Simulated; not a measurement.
YAs: what changed settings do

The reference input for the program (plane-wave DFT with PAW):

```yaml
crystal:
  lattice:
    - [0.0, 2.893, 2.893]
    - [2.893, 0.0, 2.893]
    - [2.893, 2.893, 0.0]
  atoms:
    - { symbol: "Y", position: [0.0, 0.0, 0.0] }
    - { symbol: As, position: [0.5, 0.5, 0.5] }
basis:
  ecutwfc: 420
kpoints:
  mp_grid: { grid: [4, 4, 4] }
hamiltonian:
  xc: pbe
scf:
  occupations: { method: gaussian, width: 0.1 }
output:
  forces: true
  stress: true
  eigenvalues: true
```

Command:

```bash
dft run input.yaml --threads 1 --pin off --max-ram 1331MiB --backend cpu --events-out ev --progress --plain --runs-dir out
```

The run converges in 6 SCF iterations on 8 irreducible k-points: pressure 1.74 GPa, no gap.

Settings here are deliberately varied, not converged. Each trial's input is given as a difference from the reference's; energies are extrapolated to zero smearing where there is one, and pressure is positive in compression. Charged cells sit in a uniform background, and their pressures hang on that convention.

Trial 1:

```diff
 hamiltonian:
-  xc: pbe
+  xc: revpbe
 scf:
+  n_extra_bands: 5
+  max_iter: 300
```

The run converges in 6 SCF iterations on 8 irreducible k-points: pressure 3.20 GPa, no gap.

Trial 2:

```diff
-basis:
-  ecutwfc: 420
+basis: {}
 kpoints:
-  mp_grid: { grid: [4, 4, 4] }
+  mp_grid: { kspacing: 0.57 }
 scf:
-  occupations: { method: gaussian, width: 0.1 }
+  occupations: { method: fermi_dirac }
```

The run converges in 6 SCF iterations on 8 irreducible k-points: energy 0.73 meV per atom above the reference, pressure 1.73 GPa, no gap.

Trial 3:

```diff
 basis:
-  ecutwfc: 420
+  ecutwfc: 170
 scf:
+  max_iter: 15
+  convergence: { dr2_threshold: "1e-23 eV" }
```

The run converges in 14 SCF iterations on 8 irreducible k-points: energy 6.99 eV per atom above the reference, pressure -0.22 GPa (unreliable at so low a cutoff), no gap. It warns that the cutoff lies under the recommended one, 420 eV for these potentials.

Trial 4 (volume scaled):

```diff
 crystal:
   lattice:
-    - [0.0, 2.893, 2.893]
-    - [2.893, 0.0, 2.893]
-    - [2.893, 2.893, 0.0]
+    - [0.0, 3.2052462674, 3.2052462674]
+    - [3.2052462674, 0.0, 3.2052462674]
+    - [3.2052462674, 3.2052462674, 0.0]
 kpoints:
+  band_path: { path: [VBM, CBM], npoints: 5 }
 scf:
-  occupations: { method: gaussian, width: 0.1 }
+  occupations: { method: cold, width: "0.02 Ry" }
+  n_extra_bands: 3
```

The run converges in 6 SCF iterations on 8 irreducible k-points: energy 401 meV per atom above the reference, pressure -12.23 GPa, no gap.

Trial 5:

```diff
+total_charge: -0.5
 kpoints:
+  band_path: { path: [VBM, CBM], npoints: 5 }
 scf:
-  occupations: { method: gaussian, width: 0.1 }
+  occupations: { method: tetrahedron_uncorrected }
+  convergence: { dr2_threshold: "1e-10 eV" }
```

The run converges in 10 SCF iterations on 8 irreducible k-points: pressure -5.58 GPa (with the neutralising background of the charged cell), no gap. It warns that the printed bands weren't solved further after the SCF.

Trial 6 (volume scaled):

```diff
 crystal:
   lattice:
-    - [0.0, 2.893, 2.893]
-    - [2.893, 0.0, 2.893]
-    - [2.893, 2.893, 0.0]
+    - [0.0, 2.6272962113, 2.6272962113]
+    - [2.6272962113, 0.0, 2.6272962113]
+    - [2.6272962113, 2.6272962113, 0.0]
   atoms:
-    - { symbol: "Y", position: [0.0, 0.0, 0.0] }
+    - { symbol: "Y", position: [0.0, 0.0, 0.0], spin: 0.1 }
 scf:
+  lower_state_search: "off"
+  convergence: { dr2_threshold: "1e-5 eV" }
 output:
+  populations: true
+magnetization:
+  spin_polarized: true
+accuracy: low
```

The run converges in 14 SCF iterations on 8 irreducible k-points: energy 716 meV per atom above the reference, pressure 43.69 GPa, no gap, cell moment 0.00 μB. It warns that the SCF threshold is loose for the forces; that the starting moments were lost; that the SCF threshold is loose for the stress.

Trial 7:

```diff
 scf:
+  convergence: { dr2_threshold: "1e-12 eV" }
+  max_iter: 56
+magnetization:
+  magnetic_field: [0, 0, 5]
```

The program refuses the input:

```text
Error: inconsistent input (magnetization.spin_polarized): false but per-atom `spin:`, `per_species`, `initial_magnetization`, `magnetic_field`, or `spin_locking` is set
```

Next try, with these keys changed back:

```diff
-magnetization:
-  magnetic_field: [0, 0, 5]
```

The run converges in 9 SCF iterations on 8 irreducible k-points: the reference's energy to 0.01 meV per atom, pressure 1.74 GPa, no gap.

Trial 8:

```diff
 basis:
+  xc_grid: 4
 scf:
+  smearing: 0.1
+  max_iter: 64
+magnetization:
+  spin_polarized: true
+  initial_magnetization: 3.0
+  spin_locking: { lock_magnetization: hard }
```

The program refuses the input:

```text
Error: YAML parse error: error: line 18 column 3: unknown field `smearing`, expected one of max_iter, algorithm, n_extra_bands, self_checks, convergence, lower_state_search, omitted_lower_state_checks, lower_solution_reach, mixing, occupations, eigensolver, initial_density, exx
```

Next try, without the unknown key:

```diff
 scf:
-  smearing: 0.1
```

The run converges in 9 SCF iterations on 8 irreducible k-points: energy 2.37 eV per atom above the reference, pressure 9.35 GPa, no gap, cell moment 3.00 μB. It warns that an atom started with the most moment that its open shells hold, not with the one typed; that the SCF threshold is loose for the stress.

Trial 9:

```diff
 kpoints:
-  mp_grid: { grid: [4, 4, 4] }
+  mp_grid: { grid: [2, 2, 2] }
 hamiltonian:
+  hubbard: { sites: [{ species: "Y", l: d, u_eff: 5.0 }] }
 scf:
+  max_iter: 80
+  convergence: { dr2_threshold: "1e-6 eV" }
 output:
-  forces: true
-  stress: true
+  forces: false
+  stress: false
```

The run converges in 7 SCF iterations on 3 irreducible k-points: gap on the sampled k-points 0.45 eV (the reference is a metal, so it comes from the sampling or the changed settings). Under a U the state reached may not be the lowest.

Trial 10:

```diff
 basis:
-  ecutwfc: 420
+  ecutwfc: "39 Ry"
 hamiltonian:
-  xc: pbe
+  xc: revpbe
```

The run converges in 6 SCF iterations on 8 irreducible k-points: pressure 3.20 GPa, no gap.

Wall times with 2 atoms in the input, where recorded: revPBE single point (2 runs), 2 to 2.1 s each; PBE+U single point, 3.1 s; PBE single point (8 runs), 1.5 to 8.2 s each. They ran on one thread (processor not recorded). The times give a sense of scale, and aren't a controlled comparison. The program was a development build.
